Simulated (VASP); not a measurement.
The system is Zr2CN.

```xyz
4
Lattice="1.6450 0.9497 5.3726 -1.6450 0.9497 5.3726 0.0000 -1.8995 5.3726" Properties=species:S:1:pos:R:3 pbc="T T T"
Zr    0.0000    0.0000    4.0445
Zr    0.0000    0.0000   12.0734
N     0.0000    0.0000    8.0589
C     0.0000    0.0000    0.0000
```

The cell comes from a database or a generator and needn't be the stable form of this composition.

* Program: VASP 6.6.1
* Task: single point
* Functional: PBE
* Potentials or basis: VASP PAW PBE potentials, release 64 (Zr_sv, N, C)
* Cutoff: 520 eV
* k mesh: 9 × 9 × 9
* Occupations: fermi-dirac, width 0.05 eV
* Spin: no spin polarisation

On this cell: pressure 0.6 GPa; largest force 0.023 eV/Å; band gap on the k mesh none (metal or under the smearing width).

The same run follows on a disturbed copy (atoms moved at random, drawn with an rms of 0.05 Å):

```
Zr N C
1.0
     1.64498    0.94973    5.37262
    -1.64498    0.94973    5.37262
     0.00000   -1.89946    5.37262
Zr N C
2 1 1
Direct
  0.26886 0.24186 0.24839
  0.73841 0.76513 0.74748
  0.49851 0.51079 0.49366
  0.00353 0.99453 0.01036
```

Task: What does the disturbed cell give?

Result: The energy (extrapolated to zero smearing) moves by +8.6 meV/atom; pressure 1.1 GPa; largest force 0.562 eV/Å; band gap on the k mesh none (metal or under the smearing width).

Forces in eV/Å, atoms in the order of the input:
```
Zr  -0.403 -0.156 -0.183
Zr   0.410 -0.109  0.321
N    0.199 -0.143  0.189
C   -0.206  0.407 -0.327
```

Stress tensor (GPa, compression positive):
```
0.81 0.65 1.24
0.65 0.69 0.05
1.24 0.05 1.76
```

Cost: of two timed runs behind this (PBE single point; inputs of 4 atoms), the shorter needed 2.2 min of wall time and the longer 9.7 min, on one MPI rank of AMD EPYC 9R45 (Zen 5). Launch command: `mpirun -np 1 vasp_std > vasp.out`. The hosts were shared, so the times are rough.
